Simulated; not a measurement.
# ZnS (P6_3mc): LDA against PBEsol and r²SCAN

```
Zn S
1.0
     3.73823    0.00000    0.00000
    -1.86912    3.23740    0.00000
     0.00000    0.00000    6.14300
Zn S
2 2
Direct
  0.33333 0.66667 0.00559
  0.66667 0.33333 0.50559
  0.33333 0.66667 0.37941
  0.66667 0.33333 0.87941
```

This cell (18.59 Å³ an atom) was relaxed by PAW under LDA, and each functional gets its own cell relaxed so. Quantity: harmonic phonons by finite displacements (no LO-TO term; negative means unstable), on a 1×1×1 q mesh.

Runs: (1) LDA, all-electron LAPW, scalar-relativistic; k mesh 6×6×4, fixed occupations, basis error target 0.5 meV/atom. (2) PBEsol, all-electron LAPW, scalar-relativistic; k mesh 6×6×4, fixed occupations, basis error target 1 meV/atom. (3) r²SCAN, all-electron LAPW, scalar-relativistic; k mesh 6×6×4, fixed occupations, basis error target 1 meV/atom.

Under LDA: highest mode = 349 cm⁻¹, lowest optical at Γ = 70.5 cm⁻¹.

Question: Which way does PBEsol move the volume, and by how much?

Answer: a = 3.782, c = 6.209 Å, 19.22 Å³ an atom: 3.4 % larger.

Question: What does PBEsol give for these quantities?

Answer: 

```tsv
quantity	LDA	PBEsol	change
highest mode	349 cm⁻¹	337 cm⁻¹	-4 %
lowest optical at Γ	70.5 cm⁻¹	69.1 cm⁻¹	-2 %
```

Question: Which way does r²SCAN move the volume, and by how much?

Answer: a = 3.806, c = 6.246 Å, 19.59 Å³ an atom: 5.4 % larger.

Question: What does r²SCAN give for these quantities?

Answer: 

```csv
quantity,LDA,r²SCAN,change
highest mode,349 cm⁻¹,339 cm⁻¹,-3 %
lowest optical at Γ,70.5 cm⁻¹,71.9 cm⁻¹,+2 %
```

Keep in mind: zone-boundary modes aren't tested; wurtzite ZnS is metastable at ambient conditions.

Wall-clock times, where recorded: LDA phonon run, 3.5 min on one thread of Intel Xeon Platinum 8488C (Sapphire Rapids); PBEsol phonon run, 5.5 min on one thread of Arm Neoverse V1; r2SCAN phonon run, 6.8 min on one thread of Arm Neoverse V1. Launch command: `dft run input.yaml --threads 1 --pin off --max-ram 3072MiB --backend cpu --events-out ev --progress --plain --runs-dir out`. This isn't a like-for-like benchmark. The hosts were shared, and the program was a development build.
